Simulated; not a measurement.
The system is ScCo2.

```
Co Sc
1.0
     0.00000    3.44500    3.44500
     3.44500    0.00000    3.44500
     3.44500    3.44500    0.00000
Co Sc
4 2
Direct
  0.12500 0.62500 0.12500
  0.12500 0.12500 0.62500
  0.62500 0.12500 0.12500
  0.12500 0.12500 0.12500
  0.75000 0.75000 0.75000
  0.50000 0.50000 0.50000
```

| Property | Result |
| --- | --- |
| Program | unnamed code |
| Task | single point |
| Functional | PBE |
| Potentials or basis | built-in PAW |
| Cutoff | 420 eV (not typed: the program's choice for these potentials) |
| k mesh | 7 × 7 × 7 |
| Occupations | fermi-dirac, width 0.05 eV |
| Spin | collinear spin, ferromagnetic start |
| Starting moments | [2.0, 2.0, 2.0, 2.0, 0.0, 0.0] μB |

On this cell: pressure 0.2 GPa; largest force zero by symmetry; net moment 3.50 μB per cell; site moments Co +1.10; Sc -0.23 μB; band gap on the k mesh none (metal or under the smearing width).

The same run follows on a disturbed copy (atoms moved at random, drawn with an rms of 0.05 Å):

```
Co Sc
1.0
     0.00000    3.44500    3.44500
     3.44500    0.00000    3.44500
     3.44500    3.44500    0.00000
Co Sc
4 2
Direct
  0.12604 0.62184 0.13008
  0.12236 0.12245 0.63502
  0.63575 0.11709 0.12582
  0.11478 0.12392 0.12467
  0.73906 0.75480 0.74784
  0.48958 0.50108 0.50581
```

Q: What changes?

A: The energy (extrapolated to zero smearing) moves by +9.5 meV/atom; pressure 0.6 GPa; largest force 0.791 eV/Å; net moment 3.48 μB per cell; site moments Co +1.10, +1.09; Sc -0.22 μB; band gap on the k mesh none (metal or under the smearing width).

Forces in eV/Å, atoms in the order of the input:
```
Co  -0.293  0.086 -0.339
Co  -0.408 -0.438  0.182
Co   0.341 -0.520 -0.434
Co   0.362  0.551  0.436
Sc   0.066  0.315  0.022
Sc  -0.069  0.007  0.133
```

Stress tensor (GPa, compression positive):
```
 0.54 -0.05  0.13
-0.05  0.57  0.23
 0.13  0.23  0.57
```

Run times: of two timed runs behind this (PBE single point; inputs of 6 atoms), the shorter took 12 s of wall time and the longer 3.7 min, on 2 threads of Arm Neoverse V1. Launch command: `dft run input.yaml --threads 2 --pin off --max-ram 5120MiB --backend cpu --events-out ev --progress --plain --runs-dir out`. The hosts were shared with other jobs. The program was a development build.
